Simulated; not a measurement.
Computed with an electronic-structure code, DFT PBE, scalar-relativistic, plane waves, PAW. Cutoff 420 eV, Γ-centred meshes of about 0.25 Å⁻¹ or finer for metals and 0.3 Å⁻¹ for insulators (2π included), Gaussian smearing. No spin polarisation. Cell and atoms relax within the symmetry of the start, first on a coarse mesh.

One candidate of a structure search for YbB6 was an ordering on the Pr type (Cm), with a guessed size:

```
CELL_PARAMETERS angstrom
2.34284 -3.67503 0.00000
2.34284 3.67503 0.00000
-2.33403 0.00000 4.05281
ATOMIC_POSITIONS crystal
Yb 0.70964 0.70964 0.91732
B 0.79036 0.29036 0.58268
B 0.29036 0.79036 0.58268
B 0.29036 0.79036 0.08268
B 0.79036 0.29036 0.08268
B 0.20964 0.20964 0.91732
B 0.20964 0.20964 0.41732
```

Question: What does it relax into?

Answer: It goes from Cm at 10.0 Å³/atom to Imm2 at 8.9 Å³/atom. Conventional cell: a = 3.261 Å, b = 7.580 Å, c = 5.013 Å. Yb has 14 B at 2.52–2.74 Å and 4 B at 2.97 Å; B on its first site is surrounded by 5 B at 1.81–1.88 Å, 1 Yb at 2.52 Å and 2 Yb at 2.72 Å; around B on its second site lie 5 B at 1.79–1.85 Å, 2 Yb at 2.74 Å, 2 B at 2.90 Å, 2 Yb at 2.97 Å and 4 B at 3.05 Å; B on its third site has 2 B at 1.59–1.67 Å, 4 B at 1.79–1.88 Å and 2 Yb at 2.59–2.69 Å.

```yaml
crystal:
  lattice:
    - [-1.63067, 3.78987, 2.50674]
    - [1.63067, -3.78987, 2.50674]
    - [1.63067, 3.78987, -2.50674]
  atoms:
    - { symbol: Yb, position: [0.70432, 0.70432, 0.00000] }
    - { symbol: B, position: [0.21912, 0.53082, 0.68830] }
    - { symbol: B, position: [0.84252, 0.53082, 0.31170] }
    - { symbol: B, position: [0.99470, 0.20418, 0.79052] }
    - { symbol: B, position: [0.41366, 0.20418, 0.20948] }
    - { symbol: B, position: [0.21420, 0.46973, 0.25553] }
    - { symbol: B, position: [0.21420, 0.95867, 0.74447] }
```

Question: Compare it with the best structure found for YbB6 at this level.

Answer: It lies 0.35 eV/atom above the lowest cell, into which a cell as deposited in COD also relaxes. Space group Pm-3m (No. 221), cubic, a = 4.123 Å. Yb is surrounded by 24 B at 3.03 Å; B has 5 B at 1.65–1.75 Å, 1 B at 2.47 Å and 4 Yb at 3.03 Å. Counting B atoms around Yb (those within 1.25 times the shortest such distance or 1.15 times the sum of covalent radii), the guess's end has Yb 18 and the lowest cell has Yb 24. The guess's end and the lowest cell both hold B–B bonds in all directions. The lowest cell has 10.0 Å³/atom and no gap over mesh and band path; the guess's end has none either.

The 4f shell of Yb is treated without a Hubbard U. Trial moments fell under 0.15 μB along the way in Imm2; another start might hold them. The guess's end is held by its symmetry and can be a saddle point. Forms with larger cells weren't tried and may lie lower. Bands overlap only slightly here, and a semilocal functional can close a small real gap. Some candidate types were left out of the draw beforehand, so a known form may be missing.

Wall times with 7 atoms in the input, where recorded: PBE single point, 48 s; PBE cell relaxation (4 runs), 20 s to 2.9 min each. They ran on one thread of Intel Xeon at 2.7 GHz. Launch command: `dft run input.yaml --threads 1 --pin off --max-ram 2560MiB --backend cpu --events-out ev --progress --plain --runs-dir out`. The times give a sense of scale, and aren't a controlled comparison. The hosts were shared with other jobs. The program was a development build.
